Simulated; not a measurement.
Si2W: a jump of B

Level of theory: DFT PBE, scalar-relativistic, plane waves, PAW. (420 eV cutoff, 4×4×3 k-mesh, shifted by half a step, Gaussian smearing of 0.10 eV, no spin polarisation)

In a supercell of 24 host sites, interstitial B hops to an equivalent place, moving 2.28 Å between the relaxed ends. Climbing-image nudged elastic band at fixed cell with images 0 (start) to 4 (end), the path measured over all atoms, converged to 0.05 eV/Å; the order of the saddle wasn't checked, and the small cell leaves errors of about a tenth of an eV. At the top the atom squeezes straight between two others, where symmetry can hold a band on a ridge, so a bent path, such as one by way of a neighbouring hole, may have a much lower barrier.

Spin-orbit coupling is left out, which matters for the bands and energies of heavy elements.

Command:

```bash
dft run input.yaml --threads 4 --pin off --max-ram 10240MiB --backend cpu --events-out ev --progress --plain --runs-dir out
```

Input:

```yaml
crystal:
  lattice:
    - [0.0, -6.4579906303, 0.0]
    - [-6.4579906303, 0.0, 0.0]
    - [0.0, 0.0, -7.866827823]
  atoms:
    - { symbol: Si, position: [0.4999986235, 0.4962116557, 0.6639545418] }
    - { symbol: Si, position: [0.4999996322, 0.003789658, 0.6639548515] }
    - { symbol: Si, position: [-6.8354e-06, 0.4648506533, 0.6601881736] }
    - { symbol: Si, position: [0.2452414328, 0.2499992719, 0.166712901] }
    - { symbol: Si, position: [-5.5783e-06, 0.0351546178, 0.660187688] }
    - { symbol: Si, position: [0.2488538104, 0.7500014799, 0.1691890827] }
    - { symbol: Si, position: [0.754756831, 0.249999613, 0.1667131827] }
    - { symbol: Si, position: [0.7511461111, 0.7500016134, 0.1691806389] }
    - { symbol: Si, position: [0.7147591709, 0.7499995534, 0.8397722458] }
    - { symbol: Si, position: [0.7462057631, 0.2500000973, 0.8360153547] }
    - { symbol: Si, position: [0.2852514044, 0.7500013407, 0.8397758796] }
    - { symbol: Si, position: [0.4999978986, 0.5047461464, 0.3332850316] }
    - { symbol: Si, position: [0.2537921419, 0.2500012144, 0.8360155147] }
    - { symbol: Si, position: [0.4999976052, -0.0047467384, 0.333287099] }
    - { symbol: Si, position: [4.8578e-06, 0.5011678945, 0.330807721] }
    - { symbol: Si, position: [1.0000045559, 0.998831427, 0.3308062061] }
    - { symbol: W, position: [0.7471873223, 0.7499996643, 0.5025181587] }
    - { symbol: W, position: [0.747445427, 0.2499999027, 0.4974822709] }
    - { symbol: W, position: [0.2528324098, 0.7499994847, 0.5025179967] }
    - { symbol: W, position: [0.5000003678, 0.4974632895, 0.0025213509] }
    - { symbol: W, position: [0.2525212691, 0.2500006578, 0.4974861669] }
    - { symbol: W, position: [0.5000005518, 0.0025299075, 0.002521902] }
    - { symbol: W, position: [3.5701e-06, 0.4971868637, -0.0025398474] }
    - { symbol: W, position: [4.0858e-06, 1.0028207102, 0.9974619264] }
    - { symbol: B, position: [1.19164e-05, 0.7500096886, 0.7500946499] }
basis:
  ecutwfc: 420
  xc_grid: 2
kpoints:
  mp_grid: { grid: [4, 4, 3], shift: [0.5, 0.5, 0.0] }
hamiltonian:
  xc: pbe
scf:
  occupations: { method: gaussian, width: 0.1 }
output:
  forces: true
neb:
  images: 3
  f_tol: 0.05
  max_iterations: 70
  order_check: false
  final_atoms:
    - { symbol: Si, position: [0.4962116557, 0.5000013765, 0.6639545418] }
    - { symbol: Si, position: [0.4648506533, 6.8354e-06, 0.6601881736] }
    - { symbol: Si, position: [0.003789658, 0.5000003678, 0.6639548515] }
    - { symbol: Si, position: [0.249999613, 0.245243169, 0.1667131827] }
    - { symbol: Si, position: [0.0351546178, 5.5783e-06, 0.660187688] }
    - { symbol: Si, position: [0.2499992719, 0.7547585672, 0.166712901] }
    - { symbol: Si, position: [0.7500016134, 0.2488538889, 0.1691806389] }
    - { symbol: Si, position: [0.7500014799, 0.7511461896, 0.1691890827] }
    - { symbol: Si, position: [0.7500013407, 0.7147485956, 0.8397758796] }
    - { symbol: Si, position: [0.7499995534, 0.2852408291, 0.8397722458] }
    - { symbol: Si, position: [0.2500012144, 0.7462078581, 0.8360155147] }
    - { symbol: Si, position: [0.5047461464, 0.5000021014, 0.3332850316] }
    - { symbol: Si, position: [0.2500000973, 0.2537942369, 0.8360153547] }
    - { symbol: Si, position: [0.5011678945, -4.8578e-06, 0.330807721] }
    - { symbol: Si, position: [-0.0047467384, 0.5000023948, 0.333287099] }
    - { symbol: Si, position: [0.998831427, 0.9999954441, 0.3308062061] }
    - { symbol: W, position: [0.7499994847, 0.7471675902, 0.5025179967] }
    - { symbol: W, position: [0.7499996643, 0.2528126777, 0.5025181587] }
    - { symbol: W, position: [0.2500006578, 0.7474787309, 0.4974861669] }
    - { symbol: W, position: [0.4974632895, 0.4999996322, 0.0025213509] }
    - { symbol: W, position: [0.2499999027, 0.252554573, 0.4974822709] }
    - { symbol: W, position: [0.4971868637, -3.5701e-06, -0.0025398474] }
    - { symbol: W, position: [0.0025299075, 0.4999994482, 0.002521902] }
    - { symbol: W, position: [0.0028207102, 0.9999959142, 0.9974619264] }
    - { symbol: B, position: [-0.2499903114, 0.9999880836, 0.7500946499] }
```

Course of the band:

```csv
iteration,largest band force (eV/Å),climbing image,energies over image 0 (eV)
1,11.125,none,0.000 3.135 7.097 3.136 0.000
2,4.716,none,0.000 1.625 3.509 1.625 0.000
3,1.288,none,0.000 1.130 2.515 1.131 0.000
4,0.319,2,0.000 1.078 2.375 1.078 0.000
5,0.065,2,0.000 1.068 2.357 1.069 0.000
6,0.016,2,0.000 1.069 2.355 1.069 0.000
```

Final band:

```tsv
image	path (Å)	E − E(0) (eV)	B x (Å)	B y (Å)	B z (Å)	force on B (eV/Å)
0	0.00	0.000	-4.844	0.000	-5.901	0.00
1	0.67	1.069	-5.211	0.367	-5.901	2.64
2	1.33	2.355	-5.651	0.807	-5.900	0.00
3	2.00	1.069	-6.091	1.247	-5.901	2.64
4	2.66	0.000	-6.458	1.614	-5.901	0.00
```

Barrier 2.36 eV. Time: 11 min on 4 threads of Intel(R) Xeon(R) Platinum 8175M CPU @ 2.50GHz (Skylake/Cascade Lake) (shared host), peak memory 3.2 GiB.